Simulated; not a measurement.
The system is InTe.

```
Te In
1.0
     0.00000    3.08000    3.08000
     3.08000    0.00000    3.08000
     3.08000    3.08000    0.00000
Te In
1 1
Cartesian
  3.0800 3.0800 3.0800
  0.0000 0.0000 0.0000
```

* Program: an electronic-structure code
* Task: relaxation of cell and atoms
* Functional: LDA
* Potentials or basis: all-electron LAPW, scalar-relativistic
* Basis error allowed: 0.001 eV/atom
* k mesh: 8 × 8 × 8
* Occupations: fermi-dirac, width 0.05 eV
* Spin: no spin polarisation

At the start: volume 29.22 Å³/atom.

Q: Where does the relaxation end?

A: Over 4 steps the energy falls by 3.2 meV/atom and the volume is 28.47 Å³/atom (-2.6 %); space group Fm-3m (No. 225, to 0.05 Å).

Step by step:
| step | energy change (eV) | largest force (eV/Å) | volume (Å³) |
| --- | --- | --- | --- |
| 1 | 0.0000 | 0.0000 | 58.44 |
| 2 | -0.0053 | 0.0000 | 56.31 |
| 3 | -0.0063 | 0.0000 | 56.94 |
| 4 | -0.0063 | 0.0000 | 56.94 |

Final structure:
```
Te In
1.0
     0.00000    3.05352    3.05352
     3.05352    0.00000    3.05352
     3.05352    3.05352    0.00000
Te In
1 1
Direct
  0.50000 0.50000 0.50000
  0.00000 0.00000 0.00000
```

The LDA cell relaxation behind this (2 atoms in its input) needed 22 s of wall time on one thread of Arm Neoverse V1, with a peak memory of 0.33 GiB. Launch command: `dft run input.yaml --threads 1 --pin off --max-ram 3072MiB --backend cpu --events-out ev --progress --plain --runs-dir out`. The host was shared, and the program was a development build.
